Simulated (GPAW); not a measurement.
# Cu3Pd (Pm-3m) in GPAW: settings compared

The runs below take Cu3Pd through band structure, with PBEsol, LDA.

All numbers are computed with GPAW 26.7.0; they aren't measurements. Logs are shortened: lines on timing, memory, paths and dates and some standing lists are left out, and cuts for length are marked. The log counts tension as positive stress, the text compression.

## (1) Starting point

It takes space group Pm-3m (No. 221, cubic). Conventional cell: a = 3.690 Å, b = 3.690 Å, c = 3.690 Å, α = 90.00°, β = 90.00°, γ = 90.00°. Pd (site symmetry m-3m) is surrounded by 12 Cu at 2.61 Å. Cu (site symmetry 4/mmm) is surrounded by 4 Pd at 2.61 Å and 8 Cu at 2.61 Å.

## (2) Band structure, PBEsol

run.py reads:

```python
from ase import Atoms
from ase.dft.bandgap import bandgap
from ase.io import write
from ase.units import GPa
from gpaw import GPAW, PW, setup_paths

setup_paths.insert(0, '.')

atoms = Atoms(['Pd', 'Cu', 'Cu', 'Cu'],
              cell=[[3.69, 0.0, 0.0],
                    [0.0, 3.69, 0.0],
                    [0.0, 0.0, 3.69]],
              scaled_positions=[[0.0, 0.0, 0.0],
                                [0.5, 0.5, 0.0],
                                [0.5, 0.0, 0.5],
                                [0.0, 0.5, 0.5]],
              pbc=True)

calc = GPAW(mode=PW(600),
            xc='PBEsol',
            kpts={'size': (7, 7, 7), 'gamma': True},
            occupations={'name': 'fermi-dirac', 'width': 0.05},
            nbands=45,
            convergence={'density': 1e-05, 'energy': 1e-05},
            maxiter=150,
            txt='gpaw.txt')
atoms.calc = calc
energy = atoms.get_potential_energy()
forces = atoms.get_forces()
stress = atoms.get_stress()
calc.write('gs.gpw')
write('result.traj', atoms)
print(f'Energy: {energy:.6f} eV')
print('Forces (eV/A):')
print(forces.round(4))
print('Stress (GPa):', (stress / GPa).round(3))
print('Fermi level:', round(calc.get_fermi_level(), 4), 'eV')
print(f'Gap: {bandgap(calc)[0]:.4f} eV, direct: {bandgap(calc, direct=True)[0]:.4f} eV')

path = atoms.cell.bandpath('GXMGRX,MR', npoints=100, eps=1e-4)
bs_calc = calc.fixed_density(kpts=path, symmetry='off', nbands=63,
                             convergence={'bands': 'CBM+6.0', 'eigenstates': 1e-6}, txt='bands.txt')
bs = bs_calc.band_structure()
bs.write('bs.json')
print(f'Gap on the path: {bandgap(bs_calc)[0]:.4f} eV')
```

Potentials or basis: PAW data sets generated in the run's folder for this functional, pw.

On the command line:

```bash
$ gpaw-setup -f PBEsol Cu Pd
$ OMP_NUM_THREADS=1 python run.py
```

gpaw.txt:

```text
__  _  _
 | _ |_)|_||  |
 |__||  | ||/\| - 26.7.0

Input parameters:
  mode=PW(ecut=600.0),
  convergence={'density': 1e-05, 'energy': 1e-05},
  kpts=MonkhorstPack(size=(7, 7, 7), gamma=True),
  maxiter=150,
  nbands=45,
  occupations=Occupations(name='fermi-dirac', width=0.05),
  xc=XC(name='PBEsol')

Diagonalizing LCAO Hamiltonian
Converting LCAO to pw mode
   .--------.
  /|        |
 * |        |
 | |        |
 |Cu        |
 | .-Cu-----.
 |/   Cu   /
 Pd-------*

Atoms  # Å, Bohr magnetons
|   | symbol |        x |        y |        z |    initial magnetic moments |
|---|--------|----------|----------|----------|-----------------------------|
| 0 |     Pd | 0.000000 | 0.000000 | 0.000000 | ( 0.0000,  0.0000,  0.0000) |
| 1 |     Cu | 1.845000 | 1.845000 | 0.000000 | ( 0.0000,  0.0000,  0.0000) |
| 2 |     Cu | 1.845000 | 0.000000 | 1.845000 | ( 0.0000,  0.0000,  0.0000) |
| 3 |     Cu | 0.000000 | 1.845000 | 1.845000 | ( 0.0000,  0.0000,  0.0000) |

Unit cell  # Å
| periodic |        x |        y |        z |  lengths |    angles |
|----------|----------|----------|----------|----------|-----------|
|      yes | 3.690000 | 0.000000 | 0.000000 | 3.690000 | 90.000000 |
|      yes | 0.000000 | 3.690000 | 0.000000 | 3.690000 | 90.000000 |
|      yes | 0.000000 | 0.000000 | 3.690000 | 3.690000 | 90.000000 |

Number of symmetries: 48
Symmetry operations  # r_c * U_cc + t_c -> r_c
|    | kind |            matrix            |
|----|------|------------------------------|
|  0 |  E   |  1, 0, 0,  0, 1, 0,  0, 0, 1 |
|  1 |  σ   |  1, 0, 0,  0, 1, 0,  0, 0,-1 |
|  2 |  σ   |  1, 0, 0,  0, 0, 1,  0, 1, 0 |
|  3 |  C4  |  1, 0, 0,  0, 0, 1,  0,-1, 0 |
|  4 |  C4  |  1, 0, 0,  0, 0,-1,  0, 1, 0 |
|  5 |  σ   |  1, 0, 0,  0, 0,-1,  0,-1, 0 |
|  6 |  σ   |  1, 0, 0,  0,-1, 0,  0, 0, 1 |
|  7 |  C2  |  1, 0, 0,  0,-1, 0,  0, 0,-1 |
|  8 |  σ   |  0, 1, 0,  1, 0, 0,  0, 0, 1 |
|  9 |  C2  |  0, 1, 0,  1, 0, 0,  0, 0,-1 |
| 10 |  C3  |  0, 1, 0,  0, 0, 1,  1, 0, 0 |
| 11 |  S6  |  0, 1, 0,  0, 0, 1, -1, 0, 0 |
| 12 |  S6  |  0, 1, 0,  0, 0,-1,  1, 0, 0 |
| 13 |  C3  |  0, 1, 0,  0, 0,-1, -1, 0, 0 |
| 14 |  C4  |  0, 1, 0, -1, 0, 0,  0, 0, 1 |
| 15 |  S4  |  0, 1, 0, -1, 0, 0,  0, 0,-1 |
| 16 |  C3  |  0, 0, 1,  1, 0, 0,  0, 1, 0 |
| 17 |  S6  |  0, 0, 1,  1, 0, 0,  0,-1, 0 |
| 18 |  σ   |  0, 0, 1,  0, 1, 0,  1, 0, 0 |
| 19 |  C4  |  0, 0, 1,  0, 1, 0, -1, 0, 0 |
| 20 |  C2  |  0, 0, 1,  0,-1, 0,  1, 0, 0 |
| 21 |  S4  |  0, 0, 1,  0,-1, 0, -1, 0, 0 |
| 22 |  S6  |  0, 0, 1, -1, 0, 0,  0, 1, 0 |
| 23 |  C3  |  0, 0, 1, -1, 0, 0,  0,-1, 0 |
| 24 |  S6  |  0, 0,-1,  1, 0, 0,  0, 1, 0 |
| 25 |  C3  |  0, 0,-1,  1, 0, 0,  0,-1, 0 |
| 26 |  C4  |  0, 0,-1,  0, 1, 0,  1, 0, 0 |
| 27 |  σ   |  0, 0,-1,  0, 1, 0, -1, 0, 0 |
| 28 |  S4  |  0, 0,-1,  0,-1, 0,  1, 0, 0 |
| 29 |  C2  |  0, 0,-1,  0,-1, 0, -1, 0, 0 |
| 30 |  C3  |  0, 0,-1, -1, 0, 0,  0, 1, 0 |
| 31 |  S6  |  0, 0,-1, -1, 0, 0,  0,-1, 0 |
| 32 |  C4  |  0,-1, 0,  1, 0, 0,  0, 0, 1 |
| 33 |  S4  |  0,-1, 0,  1, 0, 0,  0, 0,-1 |
| 34 |  S6  |  0,-1, 0,  0, 0, 1,  1, 0, 0 |
| 35 |  C3  |  0,-1, 0,  0, 0, 1, -1, 0, 0 |
| 36 |  C3  |  0,-1, 0,  0, 0,-1,  1, 0, 0 |
| 37 |  S6  |  0,-1, 0,  0, 0,-1, -1, 0, 0 |
| 38 |  σ   |  0,-1, 0, -1, 0, 0,  0, 0, 1 |
| 39 |  C2  |  0,-1, 0, -1, 0, 0,  0, 0,-1 |
| 40 |  σ   | -1, 0, 0,  0, 1, 0,  0, 0, 1 |
| 41 |  C2  | -1, 0, 0,  0, 1, 0,  0, 0,-1 |
| 42 |  C2  | -1, 0, 0,  0, 0, 1,  0, 1, 0 |
| 43 |  S4  | -1, 0, 0,  0, 0, 1,  0,-1, 0 |
| 44 |  S4  | -1, 0, 0,  0, 0,-1,  0, 1, 0 |
| 45 |  C2  | -1, 0, 0,  0, 0,-1,  0,-1, 0 |
| 46 |  C2  | -1, 0, 0,  0,-1, 0,  0, 0, 1 |
| 47 |  i   | -1, 0, 0,  0,-1, 0,  0, 0,-1 |

BZ-sampling:
  Number of BZ points: 343
  Number of IBZ points: 20

  Monkhorst-Pack size: [7, 7, 7]
  Monkhorst-Pack shift: [0, 0, 0]

K-points  # in reciprocal-cell coordinates
|     |                                coordinates |     weight |
|-----|--------------------------------------------|------------|
|   0 | (  0.00000000,   0.00000000,   0.00000000) | 0.00291545 |
|   1 | (  0.14285714,   0.00000000,   0.00000000) | 0.01749271 |
|   2 | (  0.14285714,   0.14285714,   0.00000000) | 0.03498542 |
|   3 | (  0.14285714,   0.14285714,   0.14285714) | 0.02332362 |
|   4 | (  0.28571429,   0.00000000,   0.00000000) | 0.01749271 |
|   5 | (  0.28571429,   0.14285714,   0.00000000) | 0.06997085 |
|   6 | (  0.28571429,   0.14285714,   0.14285714) | 0.06997085 |
|   7 | (  0.28571429,   0.28571429,   0.00000000) | 0.03498542 |
|   8 | (  0.28571429,   0.28571429,   0.14285714) | 0.06997085 |
|   9 | (  0.28571429,   0.28571429,   0.28571429) | 0.02332362 |
| ... |                                            |            |
|  19 | (  0.42857143,   0.42857143,   0.42857143) | 0.02332362 |

Plane wave coefficients: 1743
Cutoff: 600.0 eV

Spin-components: 1 (collinear spins)
Bands:           45
Projectors:      24
Spin-degeneracy: 2
Datatype:        complex128

Parallelization:
  kpt:    1
  domain: 1
  band:   1

Density:
  Valence electrons: 49.0
  Components: 1
  Grid points: [21 21 21]
  Charge: 0.0  # |e|

Potential:
  Grid points: [21 21 21]

species:
  Pd:
    name:    Palladium
    Z:       46.0
    valence: 16
    core:    30
    charge:  0.0  # [|e|]
    compensation charges:
      type: gauss
      rc: 0.38  # [Å]
      lmax: 2
    cutoffs:
      filter: 2.38  # [Å]
      core: 2.28  # [Å]
    projectors
    | kind |    occ | energy [eV] | rcut [Å] |
    |------|--------|-------------|----------|
    |   5s |  0.000 |      -3.290 |    1.228 |
    |   4p |  6.000 |     -51.151 |    1.360 |
    |   5p |  0.000 |      -0.235 |    1.360 |
    |   4d | 10.000 |      -4.049 |    1.228 |
    |    s |        |      23.922 |    1.228 |
    |    d |        |      23.162 |    1.228 |

    Using partial waves for Pd as LCAO basis

  Cu:
    name:    Copper
    Z:       29.0
    valence: 11
    core:    18
    charge:  0.0  # [|e|]
    compensation charges:
      type: gauss
      rc: 0.33  # [Å]
      lmax: 2
    cutoffs:
      filter: 2.06  # [Å]
      core: 2.43  # [Å]
    projectors
    | kind |    occ | energy [eV] | rcut [Å] |
    |------|--------|-------------|----------|
    |   4s |  1.000 |      -4.607 |    1.164 |
    |   4p |  0.000 |      -0.637 |    1.164 |
    |   3d | 10.000 |      -5.060 |    1.058 |
    |    s |        |      22.604 |    1.164 |
    |    p |        |      26.574 |    1.164 |
    |    d |        |      22.151 |    1.058 |

    Using partial waves for Cu as LCAO basis

Reference energy: -272114.041656  # eV

eigensolver:
  PPCG
  Converge bands: occupied
  niter=2

density mixing:
  MSR1-Mixer
  Pratt-step length: 0.05
  Maximum mixing coefficient: 0.75
  Old densities: 10
  SVD Regularization: 0.005
  Good broyden scale: 1.0
  Trust region scale: 1.0
  Backstep threshold: 4.0
  History deletion threshold: 6.0
  Fourier metric: weight=20.0, sigma=0.015

occupation numbers:
  Fermi-Dirac:
    width: 0.0500  # eV

poisson solver:
  ecut: 4800.0  # eV

xc functional:
  name: PBEsol with 2 nearest neighbor stencil

convergence criteria:
- Maximum integral of absolute [dens]ity change: 1e-05 electrons / valence electron
- Maximum [total energy] change in last 3 cyles: 1e-05 eV / valence electron
- Maximum integral of absolute [eigenst]ate change: 4e-08 eV^2 / valence electron
maximum number of iterations: 150

SCF iterations
|iter     | |      energy | eigst |  dens |
|---------|-|-------------|-------|-------|
|iter:   1| |  -21.775601 | +0.33 |       |
|iter:   2| |  -20.569836 | -1.80 | -0.93 |
|iter:   3| |  -20.865491 | -0.97 | -0.98 |
|iter:   4| |  -17.949112 | -1.72 | -1.17 |
|iter:   5| |  -17.700122 | -2.41 | -1.64 |
|iter:   6| |  -17.674461 | -3.71 | -2.03 |
|iter:   7| |  -17.665571 | -3.85 | -2.35 |
|iter:   8| |  -17.665446 | -5.27 | -3.03 |
|iter:   9| |  -17.665473c| -5.86 | -3.72 |
|iter:  10| |  -17.665471c| -7.31 | -4.26 |
|iter:  11| |  -17.665474c| -7.60c| -4.54 |
|iter:  12| |  -17.665474c| -8.33c| -5.69c|

Converged in 12 steps
Energy contributions relative to reference atoms: (reference = -272114.041656)

Energy contributions:
  Kinetic:         -43.287940
  Coulomb:          30.382627
  Zero:              0.014417
  External:          0.000000
  Xc:               -4.768423
  Entropy:          -0.012310
  Spinorbit:         0.000000
  ----------------------------
  Free energy:     -17.671628
  Extrapolated:    -17.665474

dipole moment: (-19.040864, -19.040864, -19.040864)  # |e|*Ang

Fermi level: 8.147
Eigenvalues  # (at kpt = [0.000, 0.000, 0.000])
| band index |      eig [eV] | occ [0-2] |
|------------|---------------|-----------|
|          0 |       -41.745 |     2.000 |
|        ... |               |           |
|         16 |         6.942 |     2.000 |
|         17 |         6.942 |     2.000 |
|         18 |         6.942 |     2.000 |
|         19 |         7.310 |     2.000 |
|         20 |         7.310 |     2.000 |
|         21 |         7.744 |     1.999 |
[... 8 lines left out ...]
|         30 |        20.277 |     0.000 |
|         31 |        20.277 |     0.000 |
|        ... |               |           |
|         44 |        33.278 |     0.000 |

No gap
No difference between direct/indirect transitions

Forces  # eV/Ang
|        x |        y |        z |
|----------|----------|----------|
| -0.00000 |  0.00000 |  0.00000 |  # Pd   0
|  0.00000 |  0.00000 |  0.00000 |  # Cu   1
| -0.00000 |  0.00000 |  0.00000 |  # Cu   2
|  0.00000 | -0.00000 | -0.00000 |  # Cu   3

Stress tensor  # eV/Ang^3
|        x |        y |        z |
|----------|----------|----------|
| 0.019951 | 0.000000 | 0.000000 |
| 0.000000 | 0.019951 | 0.000000 |
| 0.000000 | 0.000000 | 0.019951 |

# Writing to gs.gpw (mode='')
```

Wall time 2.1 min (1 thread of Arm Neoverse V2, shared host); peak memory 0.42 GiB.

What came out:

```
Free energy             : -17.6716 eV
Pressure                : -3.2 GPa
Band gap along the path : none (metal or under the smearing width)
```

Levels at the corners of the path, in eV from the Fermi level:
| point | band 22 | band 23 | band 24 | band 25 | band 26 | band 27 |
| --- | --- | --- | --- | --- | --- | --- |
| Γ | -0.40 | -0.40 | -0.40 | 2.04 | 2.04 | 2.04 |
| X | -1.49 | -1.20 | -1.19 | -0.43 | 6.98 | 6.98 |
| M | -1.59 | -1.59 | 0.01 | 0.01 | 1.10 | 1.23 |
| Γ | -0.40 | -0.40 | -0.40 | 2.04 | 2.04 | 2.04 |
| R | -0.85 | -0.75 | -0.75 | -0.19 | -0.19 | -0.19 |
| X | -1.49 | -1.20 | -1.19 | -0.43 | 6.98 | 6.98 |
| M | -1.59 | -1.59 | 0.01 | 0.01 | 1.10 | 1.23 |
| R | -0.85 | -0.75 | -0.75 | -0.19 | -0.19 | -0.19 |

Caveat: with these Cu and Au data sets, volumes or pressures lay over 1.5 % or 2 GPa off other programs in two to four cells of ten.

## (3) Band structure, LDA

Changes to run.py since step 2:

```diff
@@ -4,5 +4,3 @@
 from ase.units import GPa
-from gpaw import GPAW, PW, setup_paths
-
-setup_paths.insert(0, '.')
+from gpaw import GPAW, PW
 
@@ -19,3 +17,3 @@
 calc = GPAW(mode=PW(600),
-            xc='PBEsol',
+            xc='LDA',
             kpts={'size': (7, 7, 7), 'gamma': True},
```

Potentials or basis: the program's PAW data sets (release 1.2.1) made for this functional, pw.

On the command line:

```bash
$ OMP_NUM_THREADS=1 python run.py
```

Wall time 2 min (1 thread of Arm Neoverse V2, shared host); peak memory 0.42 GiB.

It converged, with:

| Item | Value |
| --- | --- |
| Free energy | -19.5179 eV |
| Pressure | -9.8 GPa |
| Band gap along the path | none (metal or under the smearing width) |

Levels at the corners of the path, in eV from the Fermi level:
```
point  band 22  band 23  band 24  band 25  band 26  band 27  band 28  band 29
    Γ    -0.41    -0.41    -0.41     2.06     2.06     2.06     8.26     8.26
    X    -1.48    -1.23    -1.20    -0.43     6.98     6.98     7.17     7.17
    M    -1.60    -1.60     0.00     0.00     1.10     1.24     9.31    10.64
    Γ    -0.41    -0.41    -0.41     2.06     2.06     2.06     8.26     8.26
    R    -0.79    -0.75    -0.75    -0.14    -0.14    -0.14     4.85     4.85
    X    -1.48    -1.23    -1.20    -0.43     6.98     6.98     7.17     7.17
    M    -1.60    -1.60     0.00     0.00     1.10     1.24     9.31    10.64
    R    -0.79    -0.75    -0.75    -0.14    -0.14    -0.14     4.85     4.85
```

Caveat: with these Cu and Au data sets, volumes or pressures lay over 1.5 % or 2 GPa off other programs in two to four cells of ten.

## (4) The reference run

An earlier run on the cell as given: functional PBEsol; potentials or basis PAW data sets generated in the run's folder for this functional; cutoff 600 eV; basis pw; k mesh 7 × 7 × 7; occupations fermi-dirac, width 0.05 eV; no spin polarisation.

* Pressure: -3.2 GPa
* Band gap on the k mesh: none (metal or under the smearing width)

## (5) Overview

| task | level | potentials or basis | band path | band points | pressure (GPa) |
| --- | --- | --- | --- | --- | --- |
| band structure | PBEsol | PAW data sets generated in the run's folder for this functional, pw | GXMGRX,MR | 100 | -3.2 |
| band structure | LDA | the program's PAW data sets (release 1.2.1) made for this functional, pw | GXMGRX,MR | 100 | -9.8 |
| single point | PBEsol | PAW data sets generated in the run's folder for this functional, pw | - | - | -3.2 |

Alike in all rows: no spin polarisation; cell as given; k mesh 7 × 7 × 7; cutoff (eV) 600; smearing fermi-dirac 0.05 eV.

Caveats: with these Cu and Au data sets, volumes or pressures lay over 1.5 % or 2 GPa off other programs in two to four cells of ten.

Absolute energies hang on the potentials; compare differences alone.
